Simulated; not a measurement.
## InP: the effect of functional

The system is InP.

```
In P
1.0
     4.19571    0.00000    0.00000
    -2.09786    3.63360    0.00000
     0.00000    0.00000    6.88529
In P
2 2
Direct
  0.33333 0.66667 0.00020
  0.66667 0.33333 0.50020
  0.33333 0.66667 0.37480
  0.66667 0.33333 0.87480
```

Measurements of this composition are mostly on another form, of space group No. 216.

The cell isn't the ideal one: volume scaled by 1.02.

Alike in all runs:

- Program: an electronic-structure code
- Task: single point
- Potentials or basis: all-electron LAPW, scalar-relativistic
- Basis error allowed: 0.002 eV/atom
- k mesh: 7 × 7 × 4
- Occupations: fermi-dirac, width 0.05 eV
- Spin: no spin polarisation

```csv
functional,cutoff,gap on the mesh (eV),pressure (GPa)
LDA,217 eV (chosen from the basis error),?,?
PBEsol,216 eV (chosen from the basis error),0.45,-2.1
r2SCAN,216 eV (chosen from the basis error),0.99,-1.2
```

Question: What does the run with functional LDA give?

Answer: gap on the mesh 0.31 eV; pressure -3.7 GPa.

Caveats: spin-orbit coupling is left out, which moves the levels of the heavy elements.

Wall times with 4 atoms in the input: LDA single point, 20 s; PBEsol single point, 21 s; r2SCAN single point, 24 s. They ran on 2 threads of Arm Neoverse V1. The times give a sense of scale, and aren't a controlled comparison. The hosts were shared, so the times are rough. The program was a development build.
